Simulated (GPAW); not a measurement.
Te2Pd (Merenskyite), 3 atoms in the cell. It takes space group P-3m1 (No. 164, trigonal). Conventional cell: a = 4.037 Å, b = 4.037 Å, c = 5.126 Å, α = 90.00°, β = 90.00°, γ = 120.00°. Te (site symmetry 3m) is surrounded by 3 Pd at 2.66 Å. Around Pd (site symmetry -3m) lie 6 Te at 2.66 Å. 

| Quantity | Value |
| --- | --- |
| Program | GPAW 26.7.0 |
| Task | band structure |
| Functional | RPBE |
| Potentials or basis | the program's PAW data sets (release 1.2.1) made for this functional |
| Cutoff | 600 eV |
| Basis | pw |
| k mesh | 8 × 8 × 5 |
| Occupations | fermi-dirac, width 0.05 eV |
| Spin | no spin polarisation |
| Maxiter | 150 |
| Band path | GMKGALHA,LM,KH |
| Band points | 80 |

Potentials or basis: the program's PAW data sets (release 1.2.1) made for this functional, pw.

Run with:

```console
$ OMP_NUM_THREADS=1 python run.py
```

Hardware: 1 thread of Arm Neoverse V2 (shared host).

**Question.** Estimate the wall time of this run.

**Answer.** It took 2.1 min on 1 thread of Arm Neoverse V2 (shared host), peak memory 0.41 GiB. Counts: scf iterations 17, plane waves 2434, bands 26, k points 40.
